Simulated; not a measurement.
Ta2C: zone-centre modes under pressure

Ta2C, P-3m1, a = 3.123 Å, c = 4.961 Å. The structure is a COD entry; whether it is the stable form wasn't checked. The program: PBE, PAW, 420 eV, Γ-centred 18×18×8 mesh on 3 atoms, Fermi-Dirac smearing 0.15 eV; no spin polarisation. Cell and atoms are relaxed at each pressure with the symmetry kept; optical modes at Γ by linear response, in cm⁻¹, matched by rank (the highest 3 distinct ones).

| P (GPa) | V (Å³/atom) | ω1 | ω2 | ω3 |
| --- | --- | --- | --- | --- |
| 0 | 13.966 | 212.0 | 625.1 | 644.7 |
| 3 | 13.807 | 216.0 | 635.0 | 653.6 |
| 10 | 13.470 | ? | ? | ? |

Problem. Get each mode's Grüneisen parameter γ = −d ln ω/d ln V from the other rows and predict the missing frequencies.

Solution. ln(V/V0) = 0.0000, -0.0115, -0.0362; a line through ln(ω/ω0) of the 2 known rows gives ω1: γ = 1.625, predicted 224.8, computed 224.6; ω2: γ = 1.366, predicted 656.8, computed 656.6; ω3: γ = 1.192, predicted 673.1, computed 673.2. The worst miss is 0.1 %, or 2 % of the shift under pressure, so a constant γ serves at that level. In a metal these frequencies hang on the mesh and smearing.

Spin–orbit coupling is left out, which can shift energies with elements as heavy as these.

Cost: 3 timed runs behind this (PBE phonon) took 3.1 to 3.9 min of wall time each, on one thread of Intel Xeon Platinum 8488C (Sapphire Rapids). Launch command: `dft run input.yaml --threads 1 --pin off --max-ram 3072MiB --backend cpu --events-out ev --progress --plain --runs-dir out`. The hosts were shared, and the program was a development build.
